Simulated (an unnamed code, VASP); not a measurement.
NaHF2: VASP beside the unnamed code

```
Na F H
1.0
     1.74850    1.00950    4.61369
    -1.74850    1.00950    4.61369
     0.00000   -2.01900    4.61369
Na F H
1 2 1
Direct
  0.00000 0.00000 0.00000
  0.58240 0.58240 0.58240
  0.41760 0.41760 0.41760
  0.50000 0.50000 0.50000
```

Change from the starting cell: volume scaled by 1.02.

Alike in both runs: task single point; functional PBE; k mesh 9 × 9 × 9; occupations fermi-dirac, width 0.05 eV; no spin polarisation.

|  | VASP | unnamed code |
| --- | --- | --- |
| version | VASP 6.6.1 | unnamed code |
| potentials or method | VASP PAW PBE potentials, release 64 (Na_pv, F, H) | unnamed-code PAW |
| plane-wave cutoff (eV) | 520 | 420 |
| valence electrons in the cell | 22 | 24 |

VASP gave:

| Item | Value |
| --- | --- |
| gap on the k mesh at the Fermi level (eV) | 6.88 |
| least direct gap on the mesh (eV) | 7.04 |
| pressure (GPa) | 0.9 |
| largest component of the traceless stress (GPa) | 1.01 |
| rms of the force components (eV/Å) | 0.082 |

Q: Which values does the unnamed code return?

A: gap on the k mesh at the Fermi level (eV): 6.90; least direct gap on the mesh (eV): 7.05; pressure (GPa): 0.9; largest component of the traceless stress (GPa): 0.61; rms of the force components (eV/Å): 0.055.

Atom by atom the forces differ by 0.027 eV/Å (rms over components). The functional is the same, so the differences come from potentials, cutoffs and numerics. The two sets of potentials don't hold the same shells in valence.

Caveats: an odd mesh through Γ misses points on the zone boundary, where band edges often lie (VASP); odd divisions of the mesh miss points on the zone boundary, where band edges often lie, so the gap on the mesh can be too wide (unnamed code); the pressure holds a Pulay correction of +0.5 GPa for the finite cutoff (unnamed code).

Time and hardware:

|  | VASP | unnamed code |
| --- | --- | --- |
| wall time | not given | 1.5 s |
| run on | 1 core | 2 threads |
| processor | Intel Xeon Platinum 8488C (Sapphire Rapids) | Intel Xeon at 2.7 GHz |
| launch command | `mpirun -np 1 vasp_std > vasp.out` | `dft run input.yaml --threads 2 --pin off --max-ram 5120MiB --backend cpu --events-out ev --progress --plain --runs-dir out` |

Each time is that of a single run on a shared host, so it is rough. A time includes anything else that the run computed. The unnamed code was a development build.
